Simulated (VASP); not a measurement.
TeAs, 2 atoms in the cell. The typed cell holds 2 atoms: a = 4.169 Å, b = 4.183 Å, c = 4.238 Å, α = 60.07°, β = 60.10°, γ = 59.87°. The cell comes from a database or a generator and needn't be the stable form of this composition. The cell isn't the ideal one: cell strained at random at fixed volume.

```yaml
Program: VASP 6.6.1
Task: relaxation of cell and atoms
Functional: vdW-DF
Potentials_or_basis: VASP PAW PBE potentials, release 54 (Te, As)
Cutoff: 600 eV
k_mesh: 6 × 6 × 6
Occupations: gaussian, width 0.1 eV
Spin: spin-orbit coupling, no magnetisation
Further_INCAR_settings: ALGO = Normal; EDIFF = 1e-06; IBRION = 2; EDIFFG = -0.005; NSW = 60; ISIF = 3
```

Potentials or basis: VASP PAW PBE potentials, release 54 (Te, As).

Run with:

```sh
$ cat potpaw_PBE.54/Te/POTCAR potpaw_PBE.54/As/POTCAR > POTCAR
$ mpirun -np 1 vasp_ncl > vasp.out
```

Hardware: 1 thread of AMD EPYC 9R14 (Zen 4), with other jobs on the host.

Problem. Estimate the wall time of this run.

Solution. Run time: 25 min on 1 thread of AMD EPYC 9R14 (Zen 4), with other jobs on the host, peak memory 0.85 GiB. Counts: scf iterations 72, k points 112, ion steps 15.
